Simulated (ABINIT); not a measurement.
**HgS: relaxation of cell and atoms with PBEsol**

Crystal: HgS.

```
Hg S
1.0
     0.00000    2.92585    2.92585
     2.92585    0.00000    2.92585
     2.92585    2.92585    0.00000
Hg S
1 1
Direct
  0.00000 0.00000 0.00000
  0.75000 0.75000 0.75000
```

Measurements of this composition are mostly on another form, of space group No. 152.

```json
{
 "Program": "ABINIT 10.8.3 (patched build)",
 "Task": "relaxation of cell and atoms",
 "Functional": "PBEsol",
 "Potentials or basis": "PseudoDojo NC SR PBEsol v0.4.1 standard",
 "Cutoff": "789 eV",
 "k mesh": "6 × 6 × 6",
 "Occupations": "fermi-dirac, width 0.05 eV",
 "Spin": "no spin polarisation",
 "Cell freedom (optcell)": "2",
 "Optimiser (ionmov)": "22",
 "Cutoff smearing ecutsm (Ha)": "0.5",
 "Force stop (Ha/bohr)": "2e-05"
}
```

```json
{
  "Relaxed volume": "25.35 Å³/atom",
  "Relaxed cell": "a = 4.154 Å, b = 4.154 Å, c = 4.154 Å, α = 60.00°, β = 60.00°, γ = 60.00°",
  "Space group after relaxing (to 0.05 Å)": "F-43m (No. 216)",
  "Energy gained by relaxing": "0.7 meV/atom",
  "Ionic steps": "4",
  "Pressure after relaxing": "0.0 GPa",
  "Band gap on the k mesh": "none (metal or under the smearing width)"
}
```

The path:
```
step  energy change (eV)  largest force (eV/Å)  pressure (GPa)  volume (Å³)
   1              0.0000                0.0000            0.74        50.09
   2             -0.0005                0.0000            0.60        50.21
   3             -0.0014                0.0000           -0.01        50.71
   4             -0.0014                0.0000            0.00        50.70
```

Final structure:
```yaml
crystal:
  lattice:
    - [0.00000, 2.93753, 2.93753]
    - [2.93753, 0.00000, 2.93753]
    - [2.93753, 2.93753, 0.00000]
  atoms:
    - { symbol: Hg, position: [0.00000, 0.00000, 0.00000] }
    - { symbol: S, position: [0.75000, 0.75000, 0.75000] }
```

Wall time 110 s on 1 thread of Arm Neoverse V2 (shared host), peak memory 0.1 GiB.

The run has no spin-orbit coupling, so splittings on Hg are missing. Zero-point motion and thermal expansion aren't in these numbers.
